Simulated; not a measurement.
Input file:

```yaml
crystal:
  lattice:
    - [1.4897060496, 0.8600821887, 5.2173292625]
    - [-1.4897060496, 0.8600821887, 5.2173292625]
    - [0.0, -1.7201643775, 5.2173292625]
  atoms:
    - { symbol: Na, position: [0.5, 0.5, 0.5] }
    - { symbol: Cr, position: [0.0, 0.0, 0.0], spin: 2.8 }
    - { symbol: O, position: [0.2670158276, 0.2670158276, 0.2670158276] }
    - { symbol: O, position: [0.7329841724, 0.7329841724, 0.7329841724] }
basis:
  ecutwfc: 420
kpoints:
  mp_grid: { grid: [9, 9, 9] }
hamiltonian:
  xc: pbe
  hubbard: { sites: [{ species: Cr, l: d, u_eff: 3.7 }] }
scf:
  occupations: { method: gaussian, width: 0.02 }
output:
  forces: true
  stress: true
  eigenvalues: true
  populations: true
magnetization:
  spin_polarized: true
relax:
  adjacent_minimum: "off"
  f_tol: 0.01
  max_steps: 30
  cell: { stress_tol: 0.1, fix: [volume] }
```

Run as
```bash
dft run input.yaml --threads 1 --pin off --max-ram 2560MiB --backend cpu --events-out ev --progress --plain --runs-dir out
```

The calculation used DFT PBE+U, scalar-relativistic, plane waves, PAW.

Abridged output (final results; tables in files aren't shown):

```
SCF 4 converged in 6 iterations: F = -5999.594469 eV  dr2 = 3.16e-11
SCF converged after 6 iterations
Magnetization: 3.0000 μB (19.0000 up, 16.0000 down)
Absolute magnetization: 3.1737 μB (∫|ρ↑−ρ↓|, with the PAW one-centre terms)
Spin contamination: 0.0310 ħ² per cell (⟨S²⟩ above its minimum at these occupations)
Per-site moments (μB) at R_I (Å): [(-0.00039538, 0.95631702), (2.50556508, 0.83205949), (-0.02532555, 0.83205949), (-0.02532555, 0.83205949)]
Free energy (F): -5999.594469 eV
Harris-Foulkes:  -5999.594469 eV  (|F-HF|=4.27e-11)
Internal energy: -5999.594469 eV  (E = F + TS)
E sigma→0 (E₀):  -5999.594469 eV
Fermi energy:    11.121276 eV
--- Per-component energies (eV) ---
  E_band       = -399.050528
  E_kinetic    = 814.861533
  E_local      = -3263.313599  (includes V_loc(G=0)·N_el)
  E_nonlocal   = 292.179523
  E_hartree    = 1264.376439
  E_xc         = -327.236486
  E_vxc        = -417.869916  (∫ρ·V_xc dr)
  E_hubbard    = 1.940326  (on-site DFT+U / exact-exchange correction)
  E_vhub       = -4.170307  (the Hubbard potential's part of the band-sum identity)
  E_paw        = -1774.836152  (= ΣΔE_a)
  E_vpaw       = -349.495836  (= ΣTr[D̂ρ^β])
  E_aug_tail   = 0.005241  (compensation charges beyond the density's cutoff)
  E_ewald      = -3007.571294
  E_smearing   =  0.000000  (= −TS)
--- Forces (eV/Å), atoms counted from 1 ---
  atom   1  Na     0.00000000     0.00000000     0.00000000
  atom   2  Cr     0.00000000     0.00000000     0.00000000
  atom   3  O      0.00000000     0.00000000    -0.00123783
  atom   4  O      0.00000000     0.00000000     0.00123783
--- Stress (GPa, compression-positive) ---
        8.438165       0.000000       0.000000
        0.000000       8.438165       0.000000
        0.000000       0.000000       8.371552
  P = ⅓ Tr σ = 8.4160 GPa (84.160 kbar)
--- Band table (eV; the first three rows and the last of 170) ---
  k-point 0 ↑: bands = ["-62.6238", "-40.3041", "-33.9570", "-33.8781", "-33.8781", "-12.3205", "-12.1330", "-12.1330", "-8.6599", "-7.0500", "3.3661", "5.4088", "5.4088", "7.7755", "7.7755", "8.3485", "8.5851", "8.5851", "9.1858", "13.5701", "13.5701", "14.2907", "17.9590"]
  k-point 1 ↑: bands = ["-62.6200", "-40.3008", "-33.9535", "-33.8983", "-33.8826", "-12.3069", "-12.1708", "-12.1395", "-8.5196", "-7.0696", "3.5778", "5.1600", "5.5537", "7.2560", "7.3909", "8.3793", "8.5203", "8.8467", "9.3084", "13.2641", "13.5361", "14.8915", "18.5169"]
  k-point 2 ↑: bands = ["-62.6121", "-40.2923", "-33.9491", "-33.9438", "-33.8938", "-12.2752", "-12.2586", "-12.1558", "-8.1603", "-7.1153", "4.0921", "4.7268", "5.9456", "6.1452", "6.8374", "8.2043", "8.6152", "9.0311", "9.3781", "12.8480", "13.4967", "16.2367", "19.4520"]
  k-point 84 ↓: bands = ["-59.5340", "-40.2978", "-30.9078", "-30.8899", "-30.8751", "-12.3359", "-12.1704", "-12.1406", "-8.2198", "-7.3186", "5.7761", "5.9402", "6.5244", "7.5998", "7.9866", "8.3109", "13.8557", "14.0972", "14.4907", "14.8150", "15.2526", "17.0135", "18.0439"]
Occupation matrices written to <dir>
--- Relaxed structure (3 steps of the walk, 3 accepted, 1 SCFs on fresh bases) ---
  F+E_penalty+E_count = -5999.59446889 eV   max|allowed force component| = 1.238e-3 eV/Å   (the final SCF, on the basis selected at the relaxed cell)
  cell:  # Å, volume = 40.1088 Å³
    - [1.49262929, 0.86176992, 5.19691348]
    - [-1.49262929, 0.86176992, 5.19691348]
    - [0.0, -1.72353984, 5.19691348]
  atoms:
    - { symbol: Na, position: [0.49999999, 0.49999999, 0.49999999] }
    - { symbol: Cr, position: [0.0, 0.0, 0.0] }
    - { symbol: O, position: [0.26611838, 0.26611838, 0.26611838] }
    - { symbol: O, position: [0.73388161, 0.73388161, 0.73388161] }
--- Löwdin populations: 4 sites ---
  site symbol q [e]    m [muB]
     0     Na      8.2635     0.0154
     1     Cr     12.7441     2.9900
     2      O      6.9164    -0.0201
     3      O      6.9164    -0.0201
  spilling = 0.004562 (of n_electrons = 35.000000)
```

The relaxation met its thresholds.

It took 56 s on 1 thread of Arm Neoverse V1, with other jobs on the host, peak memory 0.5 GiB.

The state reached may not be the lowest one. The cell holds one magnetic atom, so it can only be ferromagnetic; an antiferromagnetic order may lie lower.